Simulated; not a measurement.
# A series in volume per atom on YSe

Results calculated with an electronic-structure code, not measured. Periodic Kohn-Sham DFT of a crystal at fixed atoms; pressure and stress are positive in compression; the energy is the free energy less that of spherical unpolarised free atoms; site moments are those in the method's own spheres, positive along +z.

Cell of the first row (space group Fm-3m, No. 225):
```
CELL_PARAMETERS angstrom
0.00000 2.82010 2.82010
2.82010 0.00000 2.82010
2.82010 2.82010 0.00000
ATOMIC_POSITIONS crystal
Y 0.50000 0.50000 0.50000
Se 0.00000 0.00000 0.00000
```

Settings of every row: method all-electron LAPW; functional PBE; relativity scalar; k mesh 11x11x11; filling fermi-dirac; smearing width 0.03 eV; basis error target 0.5 meV/atom; nucleus gaussian.

Atom start moment: 0 on all atoms.

Limits: the cell comes from a prototype or a list of computed structures and needn't be the stable phase.

| row | volume per atom (Å³) | energy less free atoms (eV/atom) | pressure (GPa) |
| --- | --- | --- | --- |
| 1 | 22.429 | -5.789 | 6.235 |
| 2 | 23.371 | -5.8136 | 2.273 |
| 3 | 23.848 | ? | ? |
| 4 | 24.325 | -5.8172 | -0.968 |
| 5 | 25.279 | -5.8033 | -3.583 |

Question: what energy less free atoms and pressure should row 3 give?

Worked fit of energy less free atoms. Take u = (V_r/V)^(2/3) − 1 with V_r = 23.848 Å³ an atom, which is twice the finite (Eulerian) strain; such expansions in the strain, on which the Birch-Murnaghan equation of state is built, carry the rest volume and the bulk modulus. The shown rows have u = 0.04174, 0.01356, -0.01312, -0.0381. Least squares give energy less free atoms = −5.81782 + 0.1301 × u + 13.421 × u² eV/atom; a straight line predicts inner rows, each left out in turn, worse (root mean square 0.014 against 3.3e-05 eV/atom). All shown rows lie on it to the printed digit. Its lowest point lies at u = -0.0048, or V = 24.02 Å³ an atom, and the curvature there gives the bulk modulus at fixed shape and fractions, B = (4/9)(1 + u)² E″(u)/V = 78.8 GPa. The withheld row has u = 0, so the fit gives −5.81782 + 0.1301 × (0) + 13.421 × (0)² = -5.8178 eV/atom.

The calculation gave -5.8178 eV/atom. The fit meets it to the printed digit.

Worked fit of pressure. Take u = (V_r/V)^(2/3) − 1 with V_r = 23.848 Å³ an atom, which is twice the finite (Eulerian) strain; such expansions in the strain, on which the Birch-Murnaghan equation of state is built, carry the rest volume and the bulk modulus. The shown rows have u = 0.04174, 0.01356, -0.01312, -0.0381. Least squares give pressure = 0.5655 + 121.7 × u + 337.64 × u² GPa; a straight line predicts inner rows, each left out in turn, worse (root mean square 0.34 against 0.011 GPa). The rows lie off it by 0.001, -0.005, 0.005, -0.002 (root mean square 0.0037 GPa). The pressure vanishes at u = -0.0047, or V = 24.02 Å³ an atom, and there the bulk modulus at fixed shape and fractions is B = −V dP/dV = (2/3)(1 + u) dP/du = 78.6 GPa. The withheld row has u = 0, so the fit gives 0.5655 + 121.7 × (0) + 337.64 × (0)² = 0.566 GPa.

The calculation gave 0.566 GPa. The fit meets it to the printed digit.

Timing: 5 timed runs behind this (inputs of 2 atoms) needed 13 to 21 s of wall time each (median 16 s), on one thread (processor not recorded). The program was a development build.
